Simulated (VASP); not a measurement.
A run of VASP 6.6.1:

Contents of INCAR:

```
SYSTEM = KNbO3
ALGO = Normal ; EDIFF = 1E-8
ENCUT = 520 ; ISIF = 2
ISMEAR = 0 ; LASPH = .TRUE.
LCHARG = .FALSE. ; LEFG = .TRUE.
LREAL = .FALSE. ; LWAVE = .FALSE.
NELM = 100 ; PREC = Accurate
SIGMA = 0.02
```

The input KPOINTS:

```
k-points
0
G
  7 7 7
  0 0 0
```

The input POSCAR:

```
KNbO3
1.0
    4.0291827800      0.0000000000      0.0000000000
    0.0000000000      4.0291827800      0.0000000000
    0.0000000000      0.0000000000      4.0291827800
Nb K O
1 1 3
Direct
    0.5000000000      0.5000000000      0.5000000000
    0.0000000000      0.0000000000      0.0000000000
    0.5000000000      0.5000000000      0.0000000000
    0.5000000000      0.0000000000      0.5000000000
    0.0000000000      0.5000000000      0.5000000000
```

Potentials or basis: VASP PAW LDA potentials, release 64 (Nb_sv, K_sv, O).

Launch:

```sh
$ cat potpaw_LDA.64/Nb_sv/POTCAR potpaw_LDA.64/K_sv/POTCAR potpaw_LDA.64/O/POTCAR > POTCAR
$ mpirun -np 1 vasp_std > vasp.out
```

Hardware: 1 thread of Intel(R) Xeon(R) 6975P-C (Granite Rapids), with other jobs on the host.

Estimate the wall time of this run.

Wall time 16 s on 1 thread of Intel(R) Xeon(R) 6975P-C (Granite Rapids), with other jobs on the host, peak memory 0.16 GiB. Counts: scf iterations 16, k points 20.
